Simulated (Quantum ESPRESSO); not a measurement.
# LuN under changes of volume

One of the cells (13.532 Å³/atom); the others are scaled copies at fixed shape and fractional positions:

```
CELL_PARAMETERS angstrom
0.00000 2.38300 2.38300
2.38300 0.00000 2.38300
2.38300 2.38300 0.00000
ATOMIC_POSITIONS crystal
Lu 0.00000 0.00000 0.00000
N 0.50000 0.50000 0.50000
```

```yaml
Program: Quantum ESPRESSO 7.5
Functional: PBE
Potentials_or_basis: SSSP 1.3 efficiency PBE
Cutoff: 816 eV
Density_cutoff: 6531 eV
k_mesh: 10 × 10 × 10
Occupations: fermi-dirac, width 0.05 eV
Spin: no spin polarisation
```

```tsv
volume (Å³/atom)	energy over the lowest point (meV/atom)	pressure (GPa)
12.720	28.92	11.6
12.991	12.42	7.4
13.262	3.02	3.4
13.532	0.00	-0.4
13.803	2.78	-3.5
14.074	?	?
14.344	23.40	-9.1
```

Q: What does the run at 14.074 Å³/atom give?

A: Energy over the lowest point 10.72 meV/atom; pressure -6.4 GPa.

Worked out: A Birch-Murnaghan fit of order 3 (a polynomial in V^(-2/3)) to the other rows has its minimum at 13.53 Å³/atom with B0 = V·E''(V) = 170 GPa and B' = 4.1. It gives 10.75 meV/atom at 14.074 Å³/atom, against the run's 10.72, and -dE/dV = -6.2 GPa, against -6.4.

Energies are extrapolated to zero smearing.

Timing: 7 timed runs behind this (PBE single point; inputs of 2 atoms) needed 44 to 66 s of wall time each (median 48 s), on one thread of Arm Neoverse V1. Launch command: `OMP_NUM_THREADS=1 pw.x -in pw.in > pw.out`. The hosts were shared, so the times are rough.
